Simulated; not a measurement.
# How much do the gradients of TiBe12 depend on the method?

Cell: a Materials Project structure (computed, not necessarily an observed phase), atoms as given.

Space group I4/mmm (No. 139); a = 7.3245, c = 4.1637 Å.

```csv
site,Wyckoff,site symmetry,x,y,z
Ti,2a,4/mmm,0.0000,0.0000,0.0000
Be2,8f,..2/m,0.2500,0.2500,0.7500
Be6,8i,m2m.,0.0000,0.3508,0.0000
Be10,8j,m2m.,0.5000,0.2829,0.0000
```

One atom of each set is listed; the run and its k-mesh use a cell of 13 atoms with edges of 5.58, 5.58, 5.58 Å.

First run. The numbers come from a DFT calculation (PBE, plane waves and PAW, scalar-relativistic, 420 eV cutoff, Γ-centred 9×9×9 k-points, Fermi–Dirac smearing 0.05 eV).

```tsv
site	V_zz (10²¹ V/m²)	η
Ti	-0.056	0.00
Be2	0.14	0.55
Be6	0.21	0.68
Be10	0.23	0.24
```

Second run. The same atoms and settings, except that the functional is r2SCAN and the cutoff is 500 eV.

Problem. Given the first result, estimate the second.

Solution. 

| site | V_zz | η | change of V_zz |
| --- | --- | --- | --- |
| Ti | -0.055 | 0.00 | 0.00 |
| Be2 | 0.14 | 0.38 | 0.00 |
| Be6 | 0.20 | 0.64 | -0.01 |
| Be10 | 0.21 | 0.28 | -0.02 |

No V_zz moves by more than 0.02. Where |V_zz| stays above 0.1, η moves most on Be2, from 0.55 to 0.38.

The run finds no gap above 0.1 eV (a metal, or nearly one), so the gradients can move by 10 % or more with the k-mesh.

Of two timed runs behind this (inputs of 13 atoms), the shorter took 19 s of wall time and the longer 38 s, on one thread of Arm Neoverse V2. Launch command: `dft run input.yaml --threads 1 --pin off --max-ram 2560MiB --backend cpu --events-out ev --progress --plain --runs-dir out`. The hosts were shared, and the program was a development build.
